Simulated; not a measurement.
# Sn2Ir: the effect of functional

Sn2Ir:

```
Ir Sn
1.0
     0.00000    3.21070    3.21070
     3.21070    0.00000    3.21070
     3.21070    3.21070    0.00000
Ir Sn
1 2
Direct
  0.00000 0.00000 0.00000
  0.75000 0.75000 0.75000
  0.25000 0.25000 0.25000
```

The cell isn't the ideal one: volume scaled by 1.04.

Alike in all runs:

| Item | Value |
| --- | --- |
| Program | unnamed code |
| Task | single point |
| Potentials or basis | built-in PAW |
| k mesh | 7 × 7 × 7 |
| Occupations | fermi-dirac, width 0.05 eV |
| Spin | no spin polarisation |

```tsv
functional	cutoff	pressure (GPa)
LDA	420 eV (not typed: the program's choice for these potentials)	-6.5
PBEsol	420 eV (not typed: the program's choice for these potentials)	?
r2SCAN	500 eV (not typed: the program's choice for these potentials)	-3.5
```

Task: What does the run with functional PBEsol give?

Result: Pressure -4.2 GPa.

Caveats: the PAW data sets come from PBE, with cores solved anew for the run's functional, which leaves a small shift of forces and pressure.

Wall times with 3 atoms in the input: LDA single point, 0.47 s; PBEsol single point, 0.53 s; r2SCAN single point, 1.2 s. They ran on 2 threads of AMD EPYC 9R45 (Zen 5). The times give a sense of scale, and aren't a controlled comparison. The hosts were shared with other jobs. The program was a development build.
